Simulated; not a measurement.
Ba2HfO4 (I4/mmm) from a database structure at its r2SCAN geometry, run in a plane-wave code at 2 levels of theory. No magnetic order and no zero-point or thermal motion.

The PBE+SOC input:
```yaml
crystal:
  lattice:
    - [-2.0832533314, 2.0832533314, 6.7404545291]
    - [2.0832533314, -2.0832533314, 6.7404545291]
    - [2.0832533314, 2.0832533314, -6.7404545291]
  atoms:
    - { symbol: Ba, position: [0.3523777872, 0.3523777872, 0.0] }
    - { symbol: Ba, position: [0.6476222128, 0.6476222128, 0.0] }
    - { symbol: Hf, position: [0.0, 0.0, 0.0] }
    - { symbol: O, position: [0.5, 0.0, 0.5] }
    - { symbol: O, position: [0.0, 0.5, 0.5] }
    - { symbol: O, position: [0.1560550071, 0.1560550071, 0.0] }
    - { symbol: O, position: [0.8439449929, 0.8439449929, 0.0] }
kpoints:
  mp_grid: { grid: [8, 8, 8] }
  band_path:
    path:
      - [0.0, 0.0, 0.0]
      - [0.0, 0.0, 0.5]
      - [0.25, 0.25, 0.25]
      - [0.0, 0.5, 0.0]
      - [0.5, 0.5, -0.5]
      - [0.2738806318, 0.7261193682, -0.2738806318]
      - [-0.2738806318, 0.2738806318, 0.2738806318]
      - [-0.0477612635, 0.0477612635, 0.5]
      - [0.5, 0.5, -0.0477612635]
      - [-0.135417, 0.130208, 0.135417]
    npoints: 1
hamiltonian:
  xc: pbe
scf:
  occupations: { method: fixed }
  n_extra_bands: 10
magnetization:
  noncollinear: true
  spin_orbit: true
output:
  forces: true
  stress: true
  eigenvalues: true
```

Main results, then, where recorded, the levels near the gap in eV from the Fermi energy (columns number the bands from 0), one row a point of the path (Γ, X, P, N, M, S, S₀, R, G, (-0.135, 0.130, 0.135)):
```
Crystal: 7 atoms, lattice volume = 117.013 Å³
Symmetry: 16 space group operations + 16 with time reversal
Magnetic group: BNS 139.532 (UNI 1192)
```
```
Basis set: ecut = 420 eV, 2267 PW (Γ), FFT grids on a1+a3, a2+a3, a3
Bands: 80, of which v1, the nominal top of the filled ones, is band 70 counted from 1 (69 counted from 0)
k-points: 59 of 512
Free energy (F): -29930.274929 eV
Fermi energy:    10.227841 eV
--- Forces (eV/Å), atoms counted from 1 ---
  atom   1  Ba      0.00000      0.00000    -0.02160
  atom   2  Ba      0.00000      0.00000      0.02160
  atom   3  Hf      0.00000      0.00000      0.00000
  atom   4  O       0.00000      0.00000      0.00000
  atom   5  O       0.00000      0.00000      0.00000
  atom   6  O       0.00000      0.00000      0.22809
  atom   7  O       0.00000      0.00000    -0.22809
--- Stress (GPa, compression-positive) ---
        2.411199       0.000000       0.000000
        0.000000       2.411199       0.000000
        0.000000       0.000000       2.269433
  P = ⅓ Tr σ = 2.3639 GPa (23.639 kbar)
```
```tsv
band_60	band_61	band_62	band_63	band_64	band_65	band_66	band_67	band_68	band_69	band_70	band_71	band_72	band_73	band_74	band_75
-0.854	-0.854	-0.845	-0.845	-0.342	-0.342	-0.216	-0.216	-0.121	-0.121	3.528	3.528	4.088	4.088	4.151	4.151
-0.494	-0.494	-0.472	-0.472	-0.461	-0.461	-0.424	-0.424	-0.149	-0.149	4.406	4.406	4.929	4.929	6.087	6.087
-0.539	-0.539	-0.462	-0.462	-0.425	-0.425	-0.290	-0.290	-0.279	-0.279	4.643	4.643	4.661	4.661	6.069	6.069
-1.521	-1.521	-1.313	-1.313	-0.652	-0.652	-0.338	-0.338	-0.246	-0.246	5.039	5.039	5.253	5.253	5.631	5.631
-0.983	-0.983	-0.890	-0.890	-0.448	-0.448	-0.261	-0.261	-0.136	-0.136	3.446	3.446	3.568	3.568	4.971	4.971
-1.395	-1.395	-1.338	-1.338	-0.637	-0.637	-0.423	-0.423	-0.267	-0.267	5.092	5.092	5.300	5.300	5.608	5.608
-1.395	-1.395	-1.338	-1.338	-0.637	-0.637	-0.423	-0.423	-0.267	-0.267	5.092	5.092	5.300	5.300	5.608	5.608
-0.569	-0.569	-0.518	-0.518	-0.482	-0.482	-0.400	-0.400	-0.156	-0.156	4.446	4.446	4.927	4.927	6.165	6.165
-0.569	-0.569	-0.518	-0.518	-0.482	-0.482	-0.400	-0.400	-0.156	-0.156	4.446	4.446	4.927	4.927	6.165	6.165
-1.289	-1.289	-1.016	-1.016	-0.675	-0.675	-0.489	-0.489	0.001	0.001	4.120	4.120	4.474	4.474	4.912	4.912
```

PBE+SOC gives an indirect gap of 3.45 eV, from k = (-0.135, 0.130, 0.135) to M; the least direct gap is 3.58 eV at M.

Problem. In the first input these blocks are replaced (the band path and keys that only write files left aside):
```yaml
hamiltonian:
  xc: r2scan
scf:
  occupations: { method: fixed }
  n_extra_bands: 5
```
(magnetization left out)
What comes out?

Solution.
```
Basis set: ecut = 500 eV, 2977 PW (Γ), FFT grids on a1+a3, a2+a3, a3
Bands: 40, of which v1, the nominal top of the filled ones, is band 35 counted from 1 (34 counted from 0)
k-points: 59 of 512
Free energy (F): -29949.866238 eV
Fermi energy:    9.913739 eV
--- Forces (eV/Å), atoms counted from 1 ---
  atom   1  Ba      0.00000      0.00000    -0.00108
  atom   2  Ba      0.00000      0.00000      0.00108
  atom   3  Hf      0.00000      0.00000      0.00000
  atom   4  O       0.00000      0.00000      0.00000
  atom   5  O       0.00000      0.00000      0.00000
  atom   6  O       0.00000      0.00000      0.00434
  atom   7  O       0.00000      0.00000    -0.00434
--- Stress (GPa, compression-positive) ---
       -0.008609       0.000000       0.000000
        0.000000      -0.008609       0.000000
        0.000000       0.000000       0.027121
  P = ⅓ Tr σ = 0.0033 GPa (0.033 kbar)
```
```tsv
band_30	band_31	band_32	band_33	band_34	band_35	band_36	band_37
-0.888	-0.888	-0.272	-0.272	-0.159	4.066	4.521	4.669
-0.483	-0.474	-0.455	-0.455	-0.141	4.873	5.374	6.721
-0.493	-0.493	-0.474	-0.275	-0.275	5.109	5.109	6.699
-1.549	-1.299	-0.661	-0.326	-0.265	5.577	5.695	6.082
-1.001	-1.001	-0.481	-0.199	-0.199	3.839	4.096	5.582
-1.419	-1.317	-0.639	-0.440	-0.264	5.629	5.744	6.064
-1.419	-1.317	-0.639	-0.440	-0.264	5.629	5.744	6.064
-0.572	-0.515	-0.468	-0.426	-0.147	4.913	5.377	6.797
-0.572	-0.515	-0.468	-0.426	-0.147	4.913	5.377	6.797
-1.291	-0.995	-0.671	-0.513	0.001	4.554	5.001	5.414
```
The r2SCAN gap is indirect, 3.84 eV (k = (-0.135, 0.130, 0.135) to M), below the direct gap of 4.04 eV at M. The mean stress is close to zero (0.00 GPa).

Totals of different functionals, or with and without spin-orbit coupling, can't be compared.

Only the levels marked +SOC include spin-orbit coupling.

Run times: 5 timed runs behind this (inputs of 7 atoms) needed 8.5 to 70 s of wall time each (median 45 s), on 4 threads of Arm Neoverse V2. Of these: PBE band structure, 8.5 s; r2SCAN single point, 16 s; PBE relaxation, 45 s; r2SCAN relaxation, 70 s. Launch command: `dft run input.yaml --threads 4 --pin off --max-ram 6451MiB --backend cpu --events-out ev --progress --plain --runs-dir out`. The times give a sense of scale, and aren't a controlled comparison. The hosts were shared with other jobs. The program was a development build.
